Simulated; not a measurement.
# LaSb under changes of volume

One of the cells (34.170 Å³/atom); the others are scaled copies at fixed shape and fractional positions:

```
La Sb
1.0
     0.00000    3.24500    3.24500
     3.24500    0.00000    3.24500
     3.24500    3.24500    0.00000
La Sb
1 1
Direct
  0.00000 0.00000 0.00000
  0.50000 0.50000 0.50000
```

* Program: an electronic-structure code
* Functional: PBEsol
* Potentials or basis: all-electron LAPW, scalar-relativistic
* Cutoff: 163 eV (chosen from the basis error)
* Basis error allowed: 0.001 eV/atom
* k mesh: 7 × 7 × 7
* Occupations: fermi-dirac, width 0.05 eV
* Spin: no spin polarisation

| volume (Å³/atom) | energy over the lowest point (meV/atom) | pressure (GPa) |
| --- | --- | --- |
| 32.120 | 12.93 | 2.9 |
| 32.803 | 3.61 | 1.5 |
| 33.487 | 0.00 | 0.2 |
| 34.170 | ? | ? |
| 34.853 | 7.64 | -1.9 |
| 35.537 | 17.89 | -2.9 |
| 36.220 | 31.82 | -3.7 |

Task: What does the run at 34.170 Å³/atom give?

Result: Energy over the lowest point 1.51 meV/atom; pressure -0.9 GPa.

Worked out: A Birch-Murnaghan fit of order 3 (a polynomial in V^(-2/3)) to the other rows has its minimum at 33.61 Å³/atom with B0 = V·E''(V) = 58 GPa and B' = 4.4. It gives 1.52 meV/atom at 34.170 Å³/atom, against the run's 1.51, and -dE/dV = -0.9 GPa, against -0.9.

Energies are extrapolated to zero smearing.

Cost: 7 timed runs behind this (PBEsol single point; inputs of 2 atoms) needed 7.5 to 11 s of wall time each (median 8.8 s), on 2 threads of AMD EPYC 7571. Launch command: `dft run input.yaml --threads 2 --pin off --max-ram 6144MiB --backend cpu --events-out ev --progress --plain --runs-dir out`. The hosts were shared, so the times are rough. The program was a development build.
